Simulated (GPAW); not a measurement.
The system is ZrSe2.

```
Zr Se
1.0
     3.79800    0.00000    0.00000
    -1.89900    3.28916    0.00000
     0.00000    0.00000    6.19200
Zr Se
1 2
Cartesian
  0.0000 0.0000 0.0000
  1.8990 1.0964 4.6440
  0.0000 2.1928 1.5480
```

* Program: GPAW 26.7.0
* Task: relaxation of cell and atoms
* Functional: PBE
* Potentials or basis: GPAW PAW data sets (gpaw-data 1.2.1)
* Cutoff: 600 eV
* Basis: pw
* k mesh: 8 × 8 × 5
* Occupations: fermi-dirac, width 0.05 eV
* Spin: no spin polarisation

At the start: pressure 1.7 GPa; volume 25.78 Å³/atom.

**Question.** How do energy, volume and symmetry change on relaxing?

**Answer.** Over 13 steps the energy falls by 10.3 meV/atom and the volume is 28.27 Å³/atom (+9.6 %); space group P-3m1 (No. 164, to 0.05 Å).

The path:
| step | energy change (eV) | largest force (eV/Å) | pressure (GPa) | volume (Å³) |
| --- | --- | --- | --- | --- |
| 1 | 0.0000 | 0.2592 | 1.70 | 77.35 |
| 2 | -0.0052 | 0.1739 | 1.23 | 77.66 |
| 3 | -0.0118 | 0.0554 | -0.02 | 78.51 |
| 4 | -0.0123 | 0.0674 | -0.07 | 78.57 |
| 5 | -0.0171 | 0.1501 | -0.26 | 79.16 |
| 6 | -0.0192 | 0.1391 | -0.04 | 79.35 |
| 7 | -0.0205 | 0.0866 | 0.34 | 79.45 |
| 8 | -0.0212 | 0.0523 | 0.51 | 79.56 |
| 9 | -0.0229 | 0.0082 | 0.73 | 80.02 |
| 10 | -0.0256 | 0.0628 | 0.80 | 81.04 |
| 11 | -0.0287 | 0.0774 | 0.57 | 82.71 |
| 12 | -0.0306 | 0.0381 | 0.19 | 84.19 |
| 13 | -0.0310 | 0.0055 | 0.01 | 84.80 |

Final structure:
```
Zr Se
1.0
     3.79712    0.00000    0.00000
    -1.89856    3.28840    0.00000
     0.00000    0.00000    6.79115
Zr Se
1 2
Direct
  0.00000 0.00000 0.00000
  0.66667 0.33333 0.76732
  0.33333 0.66667 0.23268
```

Caveat: the real-space grid changes only in steps as the cell moves; this functional lacks dispersion, which binds the layers, so the pressure and a relaxed spacing across them are unreliable.

Timing: the PBE cell relaxation behind this (3 atoms in its input) needed 10 min on one thread of Arm Neoverse V1. The host was shared with other jobs, which can slow a run.
